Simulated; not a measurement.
Crystal: CaGe2Pd2.

```
CELL_PARAMETERS angstrom
-2.15458 2.15458 5.05605
2.15458 -2.15458 5.05605
2.15458 2.15458 -5.05605
ATOMIC_POSITIONS crystal
Pd 0.25000 0.75000 0.50000
Pd 0.75000 0.25000 0.50000
Ge 0.62379 0.62379 0.00000
Ge 0.37621 0.37621 0.00000
Ca 0.00000 0.00000 0.00000
```

The cell is a database's computed one.

| Item | Value |
| --- | --- |
| Program | unnamed code |
| Task | relaxation of cell and atoms |
| Functional | revPBE |
| Potentials or basis | built-in PAW |
| Cutoff | 420 eV (not typed: the program's choice for these potentials) |
| k mesh | 9 × 9 × 9 |
| Occupations | fermi-dirac, width 0.05 eV |
| Spin | no spin polarisation |

At the start: volume 18.78 Å³/atom.

**Question.** How do energy, volume and symmetry change on relaxing?

**Answer.** It ends after 5 steps and the volume is 19.73 Å³/atom (+5.1 %); space group I4/mmm (No. 139, to 0.05 Å).

Step by step:
```csv
step,energy change (eV),largest force (eV/Å),volume (Å³)
1,0.0000,0.1518,93.89
2,-0.0616,0.0957,98.84
3,-0.0625,0.0363,98.64
4,-0.0627,0.0007,98.66
5,-0.0638,0.0009,98.66
```

Final structure:
```
CELL_PARAMETERS angstrom
-2.19613 2.19613 5.11387
2.19613 -2.19613 5.11387
2.19613 2.19613 -5.11387
ATOMIC_POSITIONS crystal
Pd 0.25000 0.75000 0.50000
Pd 0.75000 0.25000 0.50000
Ge 0.62530 0.62530 0.00000
Ge 0.37470 0.37470 0.00000
Ca 0.00000 0.00000 0.00000
```

Caveat: the plane-wave basis is chosen anew once the cell has moved, so the energies of steps on either side of that aren't comparable; the PAW data sets come from PBE, with cores solved anew for the run's functional, which leaves a small shift of forces and pressure.

Cost: the revPBE cell relaxation behind this (5 atoms in its input) took 20 s (wall time) on 2 threads of Intel Xeon 6975P-C (Granite Rapids), with a peak memory of 0.63 GiB. The command was `dft run input.yaml --threads 2 --pin off --max-ram 5632MiB --backend cpu --events-out ev --progress --plain --runs-dir out`. The host was shared, and the program was a development build.
